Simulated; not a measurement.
The system is EuCo2P2.

```
Eu Co P
1.0
    -1.89076    1.89076    5.43496
     1.89076   -1.89076    5.43496
     1.89076    1.89076   -5.43496
Eu Co P
1 2 2
Direct
  0.00000 0.00000 0.00000
  0.25000 0.75000 0.50000
  0.75000 0.25000 0.50000
  0.35210 0.35210 0.00000
  0.64790 0.64790 0.00000
```

The cell is a database's computed one.

Base run:

```yaml
Program: an electronic-structure code
Functional: PBE
Potentials_or_basis: built-in PAW
Cutoff: "420 eV (not typed: the program's choice for these potentials)"
k_mesh: 8 × 8 × 8
Occupations: fermi-dirac, width 0.05 eV
Spin: collinear spin, ferromagnetic start
Starting_moments: "[1.7818181818, 0.5090909091, 0.5090909091, 0.0, 0.0] μB"
Fixed_moment: 2.8 μB
```

Its results: pressure 5.7 GPa; site moments Eu +6.35; Co -1.37; P -0.14 μB; largest force 1.265 eV/Å.

Problem. The run is repeated on the same cell with these changes: fixed moment from 2.8 μB to 16.5 μB; moments at the start from [1.78, 0.51, 0.51, 0.0, 0.0] to [10.5, 3.0, 3.0, 0.0, 0.0]. What comes out?

Solution. Pressure 35.1 GPa; site moments Eu +7.37; Co +2.59; P +0.54 μB; largest force 3.595 eV/Å.

Caveats: the total moment is fixed, so each spin has its own Fermi level; forces of over 1 eV/Å show positions far from the minimum, so gaps and moduli don't describe the material at rest; the thresholds are loose for stress; the starting moments weren't kept (some runs); the pressure on the cell as given is tens of GPa (some runs).

Cost: of two timed runs behind this (PBE single point; inputs of 5 atoms), the shorter needed 24 s of wall time and the longer 48 s, on 2 threads of AMD EPYC 7R43 (Zen 3). Launch command: `dft run input.yaml --threads 2 --pin off --max-ram 5632MiB --backend cpu --events-out ev --progress --plain --runs-dir out`. The hosts were shared, and the program was a development build.
